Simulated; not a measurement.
Input for the program (plane-wave DFT, PAW):

```yaml
crystal:
  lattice:
    - [2.7058, 0.0, 0.0]
    - [-1.3529, 2.3432915376, 0.0]
    - [0.0, 0.0, 4.2819]
  atoms:
    - { symbol: Ru, position: [0.3333333333, 0.6666666667, 0.25] }
    - { symbol: Ru, position: [0.6666666667, 0.3333333333, 0.75] }
basis:
  ecutwfc: 420
kpoints:
  mp_grid: { grid: [18, 18, 10] }
hamiltonian:
  xc: pbe
scf:
  occupations: { method: gaussian, width: 0.1 }
output:
  forces: true
  stress: true
  eigenvalues: true
  write_density: true
  write_potential: true
  elf: true
  volumetric_format: npy
relax:
  adjacent_minimum: "off"
  f_tol: 0.005
  max_steps: 80
  cell: { stress_tol: 0.05 }
```

Run as
```bash
dft run input.yaml --threads 1 --pin off --max-ram 2560MiB --backend cpu --events-out ev --progress --plain --runs-dir out
```

Level of theory: DFT PBE, scalar-relativistic, plane waves, PAW.

Abridged output:

```
Pseudopotentials: kind: paw
Pseudopotential: Ru, paw, valence charge 16, recommended cutoff 420 eV (normal)
Functional definition: PBE
Crystal: 2 atoms, lattice volume = 27.149 Å³
Basis set: ecut = 420 eV, 537 PW (Γ), exchange–correlation on 40×40×60 points (8 copies of the dense FFT grid, shifted against one another)
Bands: 20, of which v1, the nominal top of the filled ones, is band 16 counted from 1 (15 counted from 0)
Symmetry: 24 space group operations
Space group: P63/mmc (ITA 194), of the structure as read, at distance tolerance 3.0e-5 Å
k-points: 222 of 3240
Initial density: superposition of atomic densities (neutral atoms: chi_scale 0, normalization atom), corrected by the library's trained network
Initial wavefunctions: pseudopotential atomic-orbital guess
Functional: x = pbe(κ = 0.804, μ = 0.21951497), c = pbe(β = 0.06672455)
SCF iter   1: F=—  HF=-11757.371435 eV  |F-HF|=—  |Δ(HF+E_count)|=         —  Δρ=6.53e-3  dr2=2.26e-3  ethr=1.77e-3  ⟨swp⟩=5.0  Hψ=17144  notcnv=0
SCF iter   2: F=—  HF=-11757.373993 eV  |F-HF|=—  |Δ(HF+E_count)|=   2.56e-3  Δρ=3.85e-3  dr2=8.27e-4  ethr=7.08e-6  ⟨swp⟩=2.0  Hψ=9690  notcnv=0
SCF iter   3: F=—  HF=-11757.375086 eV  |F-HF|=—  |Δ(HF+E_count)|=   1.09e-3  Δρ=2.69e-4  dr2=3.25e-6  ethr=2.59e-6  ⟨swp⟩=2.1  Hψ=6024  notcnv=0
SCF iter   4: F=—  HF=-11757.375054 eV  |F-HF|=—  |Δ(HF+E_count)|=   3.29e-5  Δρ=1.08e-4  dr2=6.03e-7  ethr=1.02e-8  ⟨swp⟩=2.0  Hψ=7974  notcnv=0
SCF iter   5: F=—  HF=-11757.375054 eV  |F-HF|=—  |Δ(HF+E_count)|=   8.29e-7  Δρ=2.94e-5  dr2=1.68e-7  ethr=1.88e-9  ⟨swp⟩=2.0  Hψ=7959  notcnv=0
SCF iter   6: F=-11757.375054 eV  HF=-11757.375054 eV  |F-HF|=2.93e-10  |Δ(HF+E_count)|=   5.57e-8  Δρ=3.15e-6  dr2=1.52e-9  ethr=3.13e-10  ⟨swp⟩=8.3  Hψ=26092  notcnv=0
the search or the solves at the SCF's close seem to have found levels that the self-consistency loop had missed (the run counts 1). By its estimate they hold under 1e-12 electrons; where the run keeps them, the occupations were computed again with them
SCF 1 converged in 6 iterations: F = -11757.375054 eV  dr2 = 1.52e-9
relax step   1: F+E_penalty+E_count = -11757.37505428 eV  Δ(F+E_penalty+E_count) = +0.000e0 eV  max|allowed force component| = 4.626e-17 eV/Å  Δτ_max = 0.0000 Å  P = +4.471 GPa  Ω = 27.149 Å³  (6 SCF iters, dr2 threshold 1.00e-7 eV, accepted)
Crystal: 2 atoms, lattice volume = 27.938 Å³
Initial density: handed on by an earlier stage of this run
Initial wavefunctions: those handed on with the density
SCF iter   1: F=—  HF=-11757.374493 eV  |F-HF|=—  |Δ(HF+E_count)|=         —  Δρ=2.24e-3  dr2=1.14e-3  ethr=3.14e-6  ⟨swp⟩=2.4  Hψ=24395  notcnv=0
SCF iter   2: F=—  HF=-11757.374283 eV  |F-HF|=—  |Δ(HF+E_count)|=   2.10e-4  Δρ=9.46e-4  dr2=9.31e-5  ethr=3.14e-6  ⟨swp⟩=2.0  Hψ=6140  notcnv=0
SCF iter   3: F=—  HF=-11757.374261 eV  |F-HF|=—  |Δ(HF+E_count)|=   2.18e-5  Δρ=2.87e-4  dr2=1.02e-5  ethr=2.91e-7  ⟨swp⟩=1.2  Hψ=4739  notcnv=0
SCF iter   4: F=-11757.374263 eV  HF=-11757.374263 eV  |F-HF|=1.74e-8  |Δ(HF+E_count)|=   2.33e-6  Δρ=2.20e-5  dr2=2.85e-8  ethr=3.18e-8  ⟨swp⟩=2.5  Hψ=7679  notcnv=0
SCF iter   5: F=-11757.374263 eV  HF=-11757.374263 eV  |F-HF|=9.48e-10  |Δ(HF+E_count)|=   2.04e-8  Δρ=2.84e-6  dr2=1.19e-9  ethr=8.92e-11  ⟨swp⟩=2.0  Hψ=7222  notcnv=0
SCF iter   6: F=-11757.374263 eV  HF=-11757.374263 eV  |F-HF|=0.00e0  |Δ(HF+E_count)|=  3.62e-10  Δρ=6.25e-7  dr2=2.19e-11  ethr=3.71e-12  ⟨swp⟩=4.1  Hψ=23058  notcnv=0
SCF 2 converged in 6 iterations: F = -11757.374263 eV  dr2 = 2.19e-11
relax step   2: F+E_penalty+E_count = -11757.37426347 eV  Δ(F+E_penalty+E_count) = +7.908e-4 eV  max|allowed force component| = 2.082e-17 eV/Å  Δτ_max = 0.0000 Å  P = -4.386 GPa  Ω = 27.938 Å³  energy of the carried Pulay correction = -3.542e-4 eV  (6 SCF iters, dr2 threshold 2.00e-7 eV, rejected (line search))
Crystal: 2 atoms, lattice volume = 27.542 Å³
SCF iter   1: F=—  HF=-11757.380255 eV  |F-HF|=—  |Δ(HF+E_count)|=         —  Δρ=1.14e-3  dr2=2.90e-4  ethr=1.03e-6  ⟨swp⟩=2.0  Hψ=22943  notcnv=0
SCF iter   2: F=—  HF=-11757.380199 eV  |F-HF|=—  |Δ(HF+E_count)|=   5.63e-5  Δρ=4.71e-4  dr2=2.28e-5  ethr=9.05e-7  ⟨swp⟩=2.0  Hψ=6111  notcnv=0
SCF iter   3: F=—  HF=-11757.380166 eV  |F-HF|=—  |Δ(HF+E_count)|=   3.23e-5  Δρ=1.46e-4  dr2=2.45e-6  ethr=7.11e-8  ⟨swp⟩=1.0  Hψ=4440  notcnv=0
SCF iter   4: F=—  HF=-11757.380168 eV  |F-HF|=—  |Δ(HF+E_count)|=   1.26e-6  Δρ=1.05e-5  dr2=5.73e-9  ethr=7.66e-9  ⟨swp⟩=2.2  Hψ=7890  notcnv=0
SCF iter   5: F=—  HF=-11757.380168 eV  |F-HF|=—  |Δ(HF+E_count)|=   4.31e-9  Δρ=1.18e-6  dr2=1.94e-10  ethr=1.79e-11  ⟨swp⟩=2.0  Hψ=6551  notcnv=0
SCF iter   6: F=-11757.380168 eV  HF=-11757.380168 eV  |F-HF|=0.00e0  |Δ(HF+E_count)|=  6.18e-11  Δρ=2.56e-7  dr2=3.47e-12  ethr=1.00e-12  ⟨swp⟩=5.8  Hψ=20386  notcnv=0
SCF 3 converged in 6 iterations: F = -11757.380168 eV  dr2 = 3.47e-12
relax step   3: F+E_penalty+E_count = -11757.38016757 eV  Δ(F+E_penalty+E_count) = -5.113e-3 eV  max|allowed force component| = 6.245e-17 eV/Å  Δτ_max = 0.0000 Å  P = -0.123 GPa  Ω = 27.542 Å³  energy of the carried Pulay correction = -1.776e-4 eV  (6 SCF iters, accepted)
Crystal: 2 atoms, lattice volume = 27.531 Å³
SCF iter   1: F=—  HF=-11757.380212 eV  |F-HF|=—  |Δ(HF+E_count)|=         —  Δρ=3.16e-5  dr2=2.20e-7  ethr=6.65e-10  ⟨swp⟩=2.1  Hψ=22258  notcnv=0
SCF iter   2: F=-11757.380177 eV  HF=-11757.380177 eV  |F-HF|=1.72e-9  |Δ(HF+E_count)|=   3.52e-5  Δρ=1.34e-5  dr2=1.87e-8  ethr=6.65e-10  ⟨swp⟩=2.1  Hψ=6278  notcnv=0
SCF iter   3: F=-11757.380177 eV  HF=-11757.380177 eV  |F-HF|=1.16e-10  |Δ(HF+E_count)|=   1.74e-9  Δρ=3.93e-6  dr2=1.95e-9  ethr=5.85e-11  ⟨swp⟩=1.4  Hψ=5137  notcnv=0
SCF iter   4: F=-11757.380177 eV  HF=-11757.380177 eV  |F-HF|=5.46e-12  |Δ(HF+E_count)|=  3.66e-10  Δρ=3.20e-7  dr2=6.78e-12  ethr=6.09e-12  ⟨swp⟩=2.5  Hψ=7375  notcnv=0
SCF iter   5: F=-11757.380177 eV  HF=-11757.380177 eV  |F-HF|=5.46e-12  |Δ(HF+E_count)|=  3.64e-12  Δρ=4.22e-8  dr2=3.01e-13  ethr=1.00e-12  ⟨swp⟩=1.0  Hψ=4442  notcnv=0
SCF iter   6: F=-11757.380177 eV  HF=-11757.380177 eV  |F-HF|=5.46e-12  |Δ(HF+E_count)|=    0.00e0  Δρ=5.09e-9  dr2=2.15e-15  ethr=1.00e-12  ⟨swp⟩=3.1  Hψ=16935  notcnv=0
SCF 4 converged in 6 iterations: F = -11757.380177 eV  dr2 = 2.15e-15
relax step   4: F+E_penalty+E_count = -11757.38017693 eV  Δ(F+E_penalty+E_count) = -9.353e-6 eV  max|allowed force component| = 9.252e-18 eV/Å  Δτ_max = 0.0000 Å  P = -0.003 GPa  Ω = 27.531 Å³  energy of the carried Pulay correction = -1.728e-4 eV  (6 SCF iters, accepted)
Initial wavefunctions: pseudopotential atomic-orbital guess (no wavefunctions were taken with the density)
SCF iter   1: F=—  HF=-11757.380373 eV  |F-HF|=—  |Δ(HF+E_count)|=         —  Δρ=4.07e-5  dr2=7.36e-8  ethr=1.31e-8  ⟨swp⟩=3.0  Hψ=31264  notcnv=0
SCF iter   2: F=—  HF=-11757.380337 eV  |F-HF|=—  |Δ(HF+E_count)|=   3.57e-5  Δρ=1.91e-5  dr2=1.39e-8  ethr=2.30e-10  ⟨swp⟩=2.4  Hψ=7811  notcnv=0
SCF iter   3: F=—  HF=-11757.380337 eV  |F-HF|=—  |Δ(HF+E_count)|=   1.15e-8  Δρ=3.10e-6  dr2=8.46e-10  ethr=4.35e-11  ⟨swp⟩=2.7  Hψ=7855  notcnv=0
SCF iter   4: F=—  HF=-11757.380337 eV  |F-HF|=—  |Δ(HF+E_count)|=  2.51e-10  Δρ=5.56e-7  dr2=2.15e-11  ethr=2.64e-12  ⟨swp⟩=2.5  Hψ=7953  notcnv=0
SCF iter   5: F=-11757.380337 eV  HF=-11757.380337 eV  |F-HF|=3.64e-12  |Δ(HF+E_count)|=  2.00e-11  Δρ=5.21e-8  dr2=3.85e-13  ethr=1.00e-12  ⟨swp⟩=1.0  Hψ=4440  notcnv=0
SCF iter   6: F=-11757.380337 eV  HF=-11757.380337 eV  |F-HF|=1.82e-12  |Δ(HF+E_count)|=  1.82e-12  Δρ=1.47e-8  dr2=1.34e-14  ethr=1.00e-12  ⟨swp⟩=1.0  Hψ=4440  notcnv=0
SCF iter   7: F=-11757.380337 eV  HF=-11757.380337 eV  |F-HF|=0.00e0  |Δ(HF+E_count)|=  3.64e-12  Δρ=4.19e-9  dr2=1.09e-15  ethr=1.00e-12  ⟨swp⟩=1.0  Hψ=4440  notcnv=0
SCF iter   8: F=-11757.380337 eV  HF=-11757.380337 eV  |F-HF|=1.82e-12  |Δ(HF+E_count)|=  1.82e-12  Δρ=5.41e-10  dr2=4.02e-17  ethr=1.00e-12  ⟨swp⟩=1.0  Hψ=4440  notcnv=0
SCF iter   9: F=-11757.380337 eV  HF=-11757.380337 eV  |F-HF|=1.82e-12  |Δ(HF+E_count)|=  1.82e-12  Δρ=1.17e-10  dr2=7.17e-19  ethr=1.00e-12  ⟨swp⟩=2.0  Hψ=10658  notcnv=0
SCF 5 converged in 9 iterations: F = -11757.380337 eV  dr2 = 7.17e-19
SCF converged after 9 iterations
Free energy (F): -11757.380337 eV
Harris-Foulkes:  -11757.380337 eV  (|F-HF|=1.82e-12)
Internal energy: -11757.371024 eV  (E = F + TS)
E sigma→0 (E₀):  -11757.375680 eV
Entropy (-TS):   -0.009313 eV (-4.657 meV/atom)
Fermi energy:    23.122662 eV
--- Per-component energies (eV) ---
  E_band       = -117.383428
  E_kinetic    = 1027.723403
  E_local      = -2544.352838  (includes V_loc(G=0)·N_el)
  E_nonlocal   = 685.826578
  E_hartree    = 817.429826
  E_xc         = -381.015115
  E_vxc        = -478.347623  (∫ρ·V_xc dr)
  E_paw        = -6921.305855  (= ΣΔE_a)
  E_vpaw       = -443.092223  (= ΣTr[D̂ρ^β])
  E_aug_tail   = -0.000378  (compensation charges beyond the density's cutoff)
  E_ewald      = -4441.676646
  E_smearing   = -0.009313  (= −TS)
--- Forces (eV/Å), atoms counted from 1 ---
  atom   1  Ru     0.00000000     0.00000000     0.00000000
  atom   2  Ru     0.00000000     0.00000000     0.00000000
--- Stress (GPa, compression-positive) ---
       -0.014477       0.000000       0.000000
        0.000000      -0.014477       0.000000
        0.000000       0.000000      -0.007876
  P = ⅓ Tr σ = -0.0123 GPa (-0.123 kbar)
--- Band table (eV; the first three rows and the last of 222) ---
  k-point 0: bands = ["-49.9763", "-49.7812", "-20.4435", "-19.5488", "-19.5488", "-19.3840", "-19.3840", "-19.3433", "15.2245", "17.0328", "20.5849", "20.5849", "20.7736", "21.2555", "21.2555", "21.7533", "21.7533", "24.2891", "24.2891", "24.4235"]
  k-point 1: bands = ["-49.9716", "-49.7861", "-20.4178", "-19.5448", "-19.5448", "-19.3880", "-19.3880", "-19.3715", "15.3357", "17.0694", "20.5155", "20.5155", "20.7181", "21.1894", "21.1894", "21.9095", "21.9095", "24.0454", "24.2960", "24.2960"]
  k-point 2: bands = ["-49.9579", "-49.8001", "-20.3427", "-19.5332", "-19.5332", "-19.4530", "-19.3999", "-19.3999", "15.6566", "17.1670", "20.3943", "20.3943", "20.5702", "21.0172", "21.0172", "22.2825", "22.2825", "23.1295", "24.2874", "24.2874"]
  k-point 221: bands = ["-49.7673", "-49.7673", "-20.2110", "-20.2110", "-19.9566", "-19.9566", "-19.5319", "-19.5319", "18.5216", "18.5216", "19.0941", "19.0941", "20.4599", "20.4599", "21.9718", "21.9718", "24.3287", "24.3287", "31.4426", "31.4426"]
--- Relaxed structure (4 steps of the walk, 3 accepted, 1 SCFs on fresh bases) ---
  F+E_penalty+E_count = -11757.38033703 eV   max|allowed force component| = 1.619e-17 eV/Å   (the final SCF, on the basis selected at the relaxed cell)
  cell:  # Å, volume = 27.5308 Å³
    - [2.72002509, 0.0, 0.0]
    - [-1.36001254, 2.35561082, 0.0]
    - [0.0, 0.0, 4.29676949]
  atoms:
    - { symbol: Ru, position: [0.33333333, 0.66666666, 0.25] }
    - { symbol: Ru, position: [0.66666666, 0.33333333, 0.74999999] }
```

The relaxation met its thresholds.

Time: 46 s on 1 thread of AMD EPYC 7R43 64-Core Processor (Zen 3), on a shared host, peak memory 0.45 GiB.